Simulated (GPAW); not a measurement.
Crystal: Cr.

```
Cr
1.0
     2.71400    0.00000    0.00000
    -1.35700    2.35039    0.00000
     0.00000    0.00000    4.41000
Cr
2
Direct
  0.66667 0.33333 0.75000
  0.33333 0.66667 0.25000
```

This isn't the form of Cr at room conditions, which is bcc.

| Quantity | Value |
| --- | --- |
| Program | GPAW 26.7.0 |
| Task | single point |
| Functional | PBEsol |
| Potentials or basis | PAW data sets generated in the run's folder for this functional |
| Cutoff | 600 eV |
| Basis | pw |
| k mesh | 11 × 11 × 6 |
| Occupations | fermi-dirac, width 0.05 eV |
| Spin | collinear spin, ferromagnetic start |
| Starting moments | [3.0, 3.0] μB |

On this cell: pressure -31.9 GPa; largest force under 0.003 eV/Å; net moment 1.81 μB per cell; site moments Cr +0.80 μB; band gap on the k mesh none (metal or under the smearing width).

The same run follows on a disturbed copy (atoms moved at random, drawn with an rms of 0.05 Å):

```xyz
2
Lattice="2.7140 0.0000 0.0000 -1.3570 2.3504 0.0000 0.0000 0.0000 4.4100" Properties=species:S:1:pos:R:3 pbc="T T T"
Cr    1.3866    0.7851    3.2815
Cr    0.0005    1.5516    1.1229
```

What does the disturbed cell give?

The energy (extrapolated to zero smearing) moves by +0.4 meV/atom; pressure -31.5 GPa; largest force 0.085 eV/Å; net moment 1.89 μB per cell; site moments Cr +0.83 μB; band gap on the k mesh none (metal or under the smearing width).

Forces on the atoms (eV/Å):
```
Cr   0.028  0.016  0.079
Cr  -0.028 -0.016 -0.079
```

Stress tensor (GPa, compression positive):
```
-32.26   0.43   0.03
  0.43 -32.76   0.02
  0.03   0.02 -29.60
```

Caveats: the pressure on the cell as given is tens of GPa (some runs); the cell as given lies far from equilibrium (some runs).

Of two timed runs behind this (PBEsol single point; inputs of 2 atoms), the shorter took 1.7 min of wall time and the longer 7.3 min, on one thread of Arm Neoverse N1. The hosts were shared with other jobs, which can slow a run.
